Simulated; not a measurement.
The system is YSb.

```
Sb Y
1.0
     0.00000    3.09500    3.09500
     3.09500    0.00000    3.09500
     3.09500    3.09500    0.00000
Sb Y
1 1
Direct
  0.00000 0.00000 0.00000
  0.50000 0.50000 0.50000
```

```yaml
Program: an electronic-structure code
Task: relaxation of cell and atoms
Functional: PBEsol
Potentials_or_basis: all-electron LAPW, scalar-relativistic
Basis_error_allowed: 0.001 eV/atom
k_mesh: 8 × 8 × 8
Occupations: fermi-dirac, width 0.05 eV
Spin: no spin polarisation
```

At the start: volume 29.65 Å³/atom.

Where does the relaxation end?

Over 5 steps the energy falls by 7.0 meV/atom and the volume is 28.63 Å³/atom (-3.4 %); space group Fm-3m (No. 225, to 0.05 Å).

The path:
```
step  energy change (eV)  largest force (eV/Å)  volume (Å³)
   1              0.0000                0.0000        59.29
   2             -0.0053                0.0000        55.74
   3             -0.0139                0.0000        57.34
   4             -0.0139                0.0000        57.27
   5             -0.0139                0.0000        57.27
```

Final structure:
```yaml
crystal:
  lattice:
    - [0.00000, 3.05930, 3.05930]
    - [3.05930, 0.00000, 3.05930]
    - [3.05930, 3.05930, 0.00000]
  atoms:
    - { symbol: Sb, position: [0.00000, 0.00000, 0.00000] }
    - { symbol: Y, position: [0.50000, 0.50000, 0.50000] }
```

The PBEsol cell relaxation behind this (2 atoms in its input) took 27 s of wall time on one thread of Arm Neoverse V2, with a peak memory of 0.31 GiB. Command: `dft run input.yaml --threads 1 --pin off --max-ram 3072MiB --backend cpu --events-out ev --progress --plain --runs-dir out`. The host was shared, so the time is rough. The program was a development build.
